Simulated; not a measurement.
A run of the program:

input.yaml

```yaml
crystal:
  lattice:
    - [4.2214672133, 0.0, 0.0]
    - [-2.1107336067, 3.655897848, 0.0]
    - [0.0, 0.0, 6.81671783]
  atoms:
    - { symbol: Se, position: [0.3333333333, 0.6666666667, 0.37668776] }
    - { symbol: Se, position: [0.6666666667, 0.3333333333, 0.87668776] }
    - { symbol: Mg, position: [0.3333333333, 0.6666666667, 0.99831224] }
    - { symbol: Mg, position: [0.6666666667, 0.3333333333, 0.49831224] }
kpoints:
  mp_grid: { grid: [7, 7, 4] }
scf:
  occupations: { method: fermi_dirac, width: 0.05 }
hamiltonian:
  xc: pbe
  pseudopotentials: { kind: all_electron, lapw: { basis_error: 0.002 } }
output: {}
phonons:
  method: fd
  supercell: [1, 1, 1]
```

Potentials or basis: all-electron LAPW, scalar-relativistic.

Command:

```console
$ dft run input.yaml --threads 2 --pin off --max-ram 6144MiB --backend cpu --events-out ev --progress --plain --runs-dir out
```

Hardware: 2 threads of Intel(R) Xeon(R) Platinum 8488C (Sapphire Rapids), on a shared host.

Estimate the wall time of this run.

Run time: 95 s on 2 threads of Intel(R) Xeon(R) Platinum 8488C (Sapphire Rapids), on a shared host, peak memory 0.55 GiB. Counts: scf iterations 38, plane waves 785, k points 24, bands 41.
